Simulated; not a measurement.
The system is ZrSe3.

```
Zr Se
1.0
     5.41090    0.00000    0.00000
     0.00000    3.74880    0.00000
    -1.22942    0.00000    9.36363
Zr Se
2 6
Cartesian
  3.4459 2.8116 3.2211
  0.7356 0.9372 6.1425
  -0.4156 2.8116 7.7812
  4.5971 0.9372 1.5825
  1.9280 2.8116 7.7344
  2.2535 0.9372 1.6293
  0.7395 2.8116 4.1762
  3.4420 0.9372 5.1875
```

Base run:

- Program: an electronic-structure code
- Functional: PBEsol
- Potentials or basis: built-in PAW
- Cutoff: 420 eV
- Density cutoff: 1680 eV
- k mesh: 5 × 7 × 3
- Occupations: fermi-dirac, width 0.05 eV
- Spin: no spin polarisation

Its results: band gap on the k mesh 0.53 eV, indirect (least direct gap 0.60 eV); pressure -0.4 GPa; largest force 0.273 eV/Å.

Problem. The run is repeated on the same cell with these changes: hubbard terms from none to Zr d U = 8 eV; hubbard projectors from none to ortho-atomic (the default). What comes out?

Solution. Band gap on the k mesh 0.80 eV, indirect (least direct gap 1.05 eV); pressure 5.0 GPa; largest force 0.675 eV/Å.

The U term pushes filled and empty states of the shell apart.

Caveats: this functional lacks dispersion, which binds the layers, so the pressure and a relaxed spacing across them are unreliable; the PAW data sets come from PBE, with cores solved anew for the run's functional, which leaves a small shift of forces and pressure; odd divisions of the mesh miss points on the zone boundary, where band edges often lie, so the gap on the mesh can be too wide (some runs); the k mesh misses the band edges, so the gap on the mesh is wider than the one along the path (some runs).

Not every run made on this cell is shown here.

Wall-clock times with 8 atoms in the input: PBEsol single point, 2.9 s on 4 threads of Intel Xeon 6975P-C (Granite Rapids); PBEsol+U band structure, 25 s on 4 threads of Arm Neoverse V1. Launch command: `dft run input.yaml --threads 4 --pin off --max-ram 11264MiB --backend cpu --events-out ev --progress --plain --runs-dir out`. The times give a sense of scale, and aren't a controlled comparison. The hosts were shared, and the program was a development build.
